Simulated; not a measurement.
# LiAg (Pm-3m), phonons: input and output

Level of theory: PBEsol, PAW on the program's default frozen-core files (fitted under PBE), scalar-relativistic.

The cell is the relaxed one with its volume scaled by 1.02.

Command line:

```sh
dft run input.yaml --threads 1 --pin off --max-ram 3072MiB --backend cpu --events-out ev --progress --plain --runs-dir out
```

Input file:

```yaml
crystal:
  lattice:
    - [3.12746207393, 0.0, 0.0]
    - [0.0, 3.12746207393, 0.0]
    - [0.0, 0.0, 3.12746207393]
  atoms:
    - { symbol: Li, position: [0.0, 0.0, 0.0] }
    - { symbol: Ag, position: [0.5, 0.5, 0.5] }
kpoints:
  mp_grid: { grid: [12, 12, 12] }
scf:
  occupations: { method: fermi_dirac, width: 0.08 }
hamiltonian:
  xc: pbesol
  pseudopotentials: { kind: paw }
phonons:
  qmesh: [2, 2, 2]
  qpath:
    path:
      - [0.0, 0.0, 0.0]
      - [0.0, 0.5, 0.0]
      - [0.5, 0.5, 0.0]
      - [0.0, 0.0, 0.0]
      - [0.5, 0.5, 0.5]
      - [0.0, 0.5, 0.0]
      - [0.5, 0.5, 0.5]
      - [0.5, 0.5, 0.0]
    npoints: 6
  temperatures: { t_min: 0, t_max: 1000, t_step: 100 }
```

Output (shortened where marked):

```
Warning: RAYON_NUM_THREADS=1 ignored (pool sized by the plan → 1); use --threads N
Engine: dft, aarch64-unknown-linux-gnu
Pseudopotentials: kind: paw
Pseudopotential: Li, paw, valence charge 3, recommended cutoff 420 eV (normal), Li.paw
Pseudopotential: Ag, paw, valence charge 19, recommended cutoff 420 eV (normal), Ag.paw
Functional definition: PBEsol
  exchange = pbesol_x
  correlation = pbesol_c
Crystal: 4 atoms, lattice volume = 61.180 Å³
Basis set: ecut = 420 eV, 1229 PW (Γ), exchange–correlation on 48×48×90 points (8 copies of the dense FFT grid, shifted against one another)
Bands: 27, of which v1, the nominal top of the filled ones, is band 22 counted from 1 (21 counted from 0)
Symmetry: 32 space group operations
k-points: 112 of 864
Non-local potential: Li, projectors of the file, l = 0: 3, l = 1: 2, l = 2: 1
Non-local potential: Ag, projectors of the file, l = 0: 3, l = 1: 2, l = 2: 2, l = 3: 1
PAW form: soft (Blöchl's): semilocal exchange-correlation on the pseudo side does not see the compensation charge
PAW frozen core: Ag, regenerated for the run's functional, and the local potential with it (the file was generated under x = pbe(κ = 0.804, μ = 0.2195149727645171), c = pbe(β = 0.06672455060314922))
PAW one-centre angular grid: Li, 110 points (default); XC on 64 Gauss nodes
PAW one-centre angular grid: Ag, 590 points (default); XC on 64 Gauss nodes
Initial density: handed on by an earlier stage of this run
Initial wavefunctions: those handed on with the density
Functional: x = pbesol(κ = 0.804, μ = 0.12345679012345678), c = pbesol(β = 0.046)
SCF iter   1: F=—  HF=-15451.242318 eV  |F-HF|=—  |Δ(HF+E_count)|=         —  Δρ=1.73e-7  dr2=1.87e-11  ethr=1.42e-12  ⟨swp⟩=4.3  Hψ=10107  notcnv=0
preconditioner: auto → Kerker (q_TF=auto, 2.582 Å⁻¹)  [metal: Δε(μ)=0.048 eV  Ē_g=8.969 eV  σ=0.080 eV  W_gap=0.15  n_scr=16 (ndim 8)  ℏωp=23.3 eV  f_vac=0.000  D(μ)=1.47/eV (n_scr^D=8)]
[... 132 lines left out ...]
  E_vpaw       = -845.871325  (= ΣTr[D̂ρ^β])
  E_aug_tail   = 0.000594  (compensation charges beyond the density's cutoff)
  E_ewald      = -5254.476020
  E_core_change = 0.645478  (= ΣΔE_core)
  E_smearing   = -0.029455  (= −TS)
  E_closure    = 0.000000  (closes the sum)
  Σ components = -15451.242318   (vs F -15451.242318, Δ=0.00e0)
--- Forces (eV/Å), atoms counted from 1 ---
  atom   1  Li     0.00000000    -0.00000000    -0.00000000
  atom   2  Ag    -0.00000000     0.00000000     0.00000000
  atom   3  Li    -0.00000000    -0.00000000    -0.00000000
  atom   4  Ag    -0.00000000     0.00000000     0.00000000
  max |Σ_I F_I| component: 5.07e-29 eV/Å
--- Phonons: 8 displaced members + 3 references (amplitude of the first 0.0025 Å, Σ member SCF iterations 60) ---
  ASR residual: 1.489e-3 → 0.000e0 eV/Å²; symmetrization residual: 2.142e-4 eV/Å²
  largest component of a force at the reference: 2.5e-29 eV/Å
  ASR residual per site (eV/Å²): 1.04e-3 1.49e-3
  Γ frequencies (cm⁻¹): 0.00 0.00 0.00 330.19 330.19 330.19
--- Phonons (by wavevector): 4 wavevectors in 3 supercells ---
  supercell 1 (2 cells, vectors [1, 0, 0], [0, 1, 0], [0, 0, 2] in multiples of the cell's): 4 displaced members by 0.0025 Å; free energy -15451.242318 eV; taken off its force constants: by the sum rule 6.3e-4, by the ...
  symmetry images taken by strict's conditions (phonons.symmetry_images: auto; settled by no image being taken that strict refuses)
  supercell 2 (2 cells, vectors [1, 0, 0], [0, 1, -1], [0, 0, 2] in multiples of the cell's): 2 displaced members by 0.0025 Å; free energy -15451.242318 eV; taken off its force constants: by the sum rule 8.2e-4, by the ...
  symmetry images taken by strict's conditions (phonons.symmetry_images: auto; settled by no image being taken that strict refuses)
  supercell 3 (2 cells, vectors [0, 1, -1], [-1, 1, 0], [0, 0, 2] in multiples of the cell's): 2 displaced members by 0.0025 Å; free energy -15451.242318 eV; taken off its force constants: by the sum rule 1.5e-3, by the ...
  symmetry images taken by strict's conditions (phonons.symmetry_images: auto; settled by no image being taken that strict refuses)
  q = [0.0000, 0.0000, 0.0000] (star 1, supercell 1; hermiticity 0.00e0, symmetrization 1.87e-5): -0.00 -0.00 0.00 330.19 330.19 330.19
  q = [0.0000, 0.0000, -0.5000] (star 3, supercell 1; hermiticity 1.04e-16, symmetrization 4.34e-16): 85.61 88.22 88.22 320.36 320.36 371.77
  q = [0.0000, -0.5000, -0.5000] (star 3, supercell 2; hermiticity 1.08e-16, symmetrization 4.38e-16): 36.96 36.96 93.44 286.14 351.48 351.48
  q = [-0.5000, -0.5000, -0.5000] (star 1, supercell 3; hermiticity 1.02e-16, symmetrization 7.06e-16): 83.13 83.13 83.13 379.47 379.47 379.47
  joined force constants: q→R imaginary residual 2.75e-17
  density of states and harmonic sums: on the 20×20×20 q-mesh, interpolated from the force constants of a 2×2×2 supercell (no non-analytic term)
  largest difference from the sums on the solved wave vectors: F 7.66e-2 eV, S 1.09e-4 and C_V 3.23e-5 eV/K
```

The run converged.

### Phonons on the q mesh

Harmonic phonons of a crystal by Kohn-Sham DFT at the given cell, standard atomic masses, acoustic sum rule imposed; negative wavenumbers are unstable modes; one row a degenerate set, branches counted upwards.

```json
{
 "Unstable phonons": "no"
}
```

| point | q a (r.l.u.) | q b (r.l.u.) | q c (r.l.u.) | branch | phonon wavenumber (cm⁻¹) | degeneracy |
| --- | --- | --- | --- | --- | --- | --- |
| Gamma | 0 | 0 | 0 | 4 | 330.2 | 3 |
| X | 0.5 | 0 | 0 | 1 | 85.6 | 1 |
| X | 0.5 | 0 | 0 | 2 | 88.2 | 2 |
| X | 0.5 | 0 | 0 | 4 | 320.4 | 2 |
| X | 0.5 | 0 | 0 | 6 | 371.8 | 1 |
| M | 0.5 | 0.5 | 0 | 1 | 37 | 2 |
| M | 0.5 | 0.5 | 0 | 3 | 93.4 | 1 |
| M | 0.5 | 0.5 | 0 | 4 | 286.1 | 1 |
| M | 0.5 | 0.5 | 0 | 5 | 351.5 | 2 |
| R | 0.5 | 0.5 | 0.5 | 1 | 83.1 | 3 |
| R | 0.5 | 0.5 | 0.5 | 4 | 379.5 | 3 |

### Zone-centre phonons

Optical zone-centre levels upwards with Mulliken labels, activity, and the element with most of the kinetic energy.

| Property | Result |
| --- | --- |
| Point group | m-3m |

```
number  phonon wavenumber (cm⁻¹)  label  infrared  raman  lead element
     1                     330.2    T1u       yes     no            Li
```

### Harmonic thermodynamics

Sums over wave vectors interpolated from the q mesh.

| Quantity | Value |
| --- | --- |
| Zero point energy | 38.09 meV/atom |

```
temperature (K)  phonon heat capacity (k_B/atom)  phonon entropy (k_B/atom)  phonon free energy (meV/atom)
            100                            1.652                      1.672                          31.71
            200                              2.4                      3.082                          10.91
            300                            2.693                       4.12                         -20.34
            400                            2.818                      4.914                          -59.4
            500                             2.88                       5.55                         -104.6
            600                            2.916                      6.079                         -154.8
            700                            2.937                       6.53                         -209.1
            800                            2.952                      6.923                         -267.1
            900                            2.962                      7.272                         -328.3
           1000                            2.969                      7.584                         -392.3
```

Limits of these numbers: frozen-core PAW files fitted under PBE, their cores solved anew for the functional of the run; responses of metals move with mesh and smearing; cell scaled away from its relaxed volume; activity by symmetry alone, a metal screens infrared modes; coarse q mesh.

It took 3.3 min on 1 thread of Arm Neoverse V2, with other jobs on the host, peak memory 0.68 GiB.
